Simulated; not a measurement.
**Where the states of PbIF lie**

Space group P4/nmm:1 (No. 129). a = 4.237 Å, b = 4.237 Å, c = 8.800 Å, α = 90.00°, β = 90.00°, γ = 90.00°
```tsv
atom	site	symmetry	x	y	z
Pb	2c	4mm	0.5000	0.0000	0.1639
I	2c	4mm	0.5000	0.0000	0.6630
F	2a	-4m2	0.0000	0.0000	0.0000
```

The runs use the primitive cell with vectors (4.237, 0.000, 0.000), (0.000, 4.237, 0.000), (0.000, 0.000, 8.800) Å, to which the k mesh refers.

The structure is tetragonal, space group P4/nmm (No. 129). The conventional cell has a = 4.237 Å, b = 4.237 Å, c = 8.800 Å, α = 90.00°, β = 90.00°, γ = 90.00°. Pb (site symmetry 4mm) has 4 F at 2.56 Å as nearest neighbours. Around I (site symmetry 4mm) lie 4 Pb at 3.36 Å and 4 F at 3.64 Å. F (site symmetry -4m2) has 4 Pb at 2.56 Å as nearest neighbours.

Structure: COD 2200401, as refined from experiment and not relaxed.

Spin–orbit coupling is left out, though it moves levels of the heavy atoms by tenths of an eV or more.

These are results of DFT, PBE, all-electron LAPW, scalar-relativistic, not measurements.

The runs use a Γ-centred 5×5×3 k mesh, Fermi–Dirac smearing of 0.02 eV, basis error target 0.5 meV/atom, no spin polarisation.

States per eV and cell, averaged over 0.4 eV, from -4.9 to 3.7 eV, with energies (bin centres) from the valence-band top; empty bins are left out. The partial columns, the largest 5 alone, are projections on Löwdin-orthogonalised atomic shells (those that the program's projection atoms carry: the occupied ones and, for some elements, an empty d or f shell; other empty shells have no column), summed over atoms of an element. Weights on diffuse s and p shells depend on that basis and aren't pure angular character.

```tsv
E (eV)	total	I 5p	F 2p	Pb 6p	Pb 6s	I 5s
-4.8	6.37	0.31	4.97	0.94	0.02	0.08
-4.4	4.02	0.18	3.27	0.51	0.01	0.01
-4.0	6.97	0.37	5.63	0.65	0.22	0.02
-3.6	9.71	0.63	7.81	0.72	0.45	0.03
-3.2	2.65	0.25	1.93	0.20	0.23	0.02
-2.8	0.42	0.11	0.21	0.04	0.05	0.00
-2.4	0.81	0.59	0.09	0.09	0.02	0.00
-2.0	6.27	4.72	0.71	0.48	0.28	0.02
-1.6	3.83	2.86	0.37	0.33	0.21	0.01
-1.2	6.25	4.96	0.43	0.52	0.25	0.02
-0.8	7.09	5.99	0.33	0.38	0.31	0.02
-0.4	5.52	4.70	0.21	0.18	0.38	0.01
0.0	0.10	0.09	0.00	0.00	0.01	0.00
2.0	0.05	0.00	0.00	0.04	0.00	0.00
2.4	0.27	0.02	0.00	0.22	0.00	0.01
2.8	3.07	0.29	0.11	2.30	0.02	0.04
3.2	2.05	0.23	0.09	1.46	0.01	0.05
3.6	4.06	0.38	0.23	2.98	0.04	0.11
```

Task: Which of the resolved shells contributes most in the top eV of the valence band?

Result: I 5p, with 85 % of all states there; Pb 6s follows with 5 %.

Cost: the run behind this (6 atoms in its input) took 3.1 min of wall time on 2 threads (processor not recorded). The program was a development build.
